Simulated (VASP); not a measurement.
# On-the-fly training of a machine-learned force field for 6 compounds in the CsCl structure

PBE, machine-learned force field (on-the-fly training), VASP 6.6.1. Atoms in the training cell: 16; Ensemble of the training: NVT, Langevin, temperature ramp; k mesh: 2 × 2 × 2. Cutoff, mesh and other numerical settings are chosen for each system.

| System | Temperature the field is meant for (K) | TEBEG | TEEND | MD steps with a DFT calculation | Force error on the training data while learning (meV/Å) | Energy error on the training data while learning (meV/atom) | Last threshold of the force error (eV/Å) |
|---|---|---|---|---|---|---|---|
| NaH | 460 | 230 | 600 | 218 | 3.1 | 0.068 | 0.0027 |
| KF | 300 | 150 | 390 | 84 | 8.3 | 0.070 | 0.0063 |
| NaCl | 700 | 350 | 910 | 50 | 142.7 | 5.434 | 0.0341 |
| PbSe | 700 | 350 | 910 | 222 | 37.6 | 1.281 | 0.0285 |
| TlBr | 300 | 150 | 390 | 151 | 4.5 | 0.097 | 0.0028 |
| PbTe | 700 | 350 | 910 | 228 | 49.9 | 2.427 | 0.0368 |

Limits: These errors are on the data that the field was fitted to, not on fresh structures; not each of these compounds or elements is stable in this structure; noted for NaCl: the force error is 31 % of the forces' spread, so the field can't be used as it stands; a refit of the same data may do far better and has to be tested.

## Input for PbSe

INCAR:
```
SYSTEM = PbSe
PREC = Normal
ENCUT = 280
EDIFF = 1E-6
ISMEAR = 0
SIGMA = 0.2
ALGO = Normal
LREAL = Auto
LASPH = .True.
NELM = 80
NELMIN = 4
LWAVE = .False.
LCHARG = .False.
GGA = PE
KPAR = 4
IBRION = 0
NSW = 3000
POTIM = 3
TEBEG = 350
TEEND = 910
ISYM = 0
MDALGO = 3
LANGEVIN_GAMMA = 10 10
ISIF = 2
RANDOM_SEED = 389513 0 0
ML_LMLFF = .True.
ML_MODE = train
NWRITE = 0
ML_MCONF = 600
ML_MB = 1200
```

KPOINTS:
```
k-points
0
Monkhorst-Pack
  2 2 2
```

POSCAR:
```
PbSe
1.0
    7.568644000000      0.000000000000      0.000000000000
    0.000000000000      7.568644000000      0.000000000000
    0.000000000000      0.000000000000      7.568644000000
Pb Se
8 8
Direct
   -0.006357266310     -0.010498781517     -0.001968872803
    0.003333055998      0.009005945048      0.500869691316
   -0.004381080578      0.493778697833      0.005935640023
    0.012959650709      0.502162359143      0.490222856321
    0.492403406432      0.012684061417      0.001608339146
    0.486268598372     -0.000663496865      0.490778591461
    0.495011353996      0.496131361259     -0.005654751670
    0.504386876727      0.499499889503      0.495327316824
    0.253247380851      0.256578631314      0.236975024551
    0.247964786350      0.242225180447      0.748627321685
    0.239778205342      0.750164021936      0.249699662917
    0.247587379581      0.741692621518      0.746859223419
    0.741348551458      0.239256658819      0.251781976263
    0.741205690706      0.259277456579      0.755680708374
    0.734162420435      0.752157286320      0.241266203344
    0.750262059255      0.750345890169      0.734236834591
```

Commands:
```
cat potpaw_PBE.64/Pb/POTCAR potpaw_PBE.64/Se/POTCAR > POTCAR
# POSCAR: the crystal's sites, moved at random by about 0.06 A along each axis
mpirun -np 4 vasp_std > vasp.out
cp ML_ABN ../ML_AB.train
```

Time and hardware: 6 timed runs behind this (inputs of 16 atoms) took 3.3 to 24 min of wall time each (median 19 min), on 4 to 8 MPI ranks of various AMD EPYC and Intel Xeon processors. The hosts were shared with other jobs.
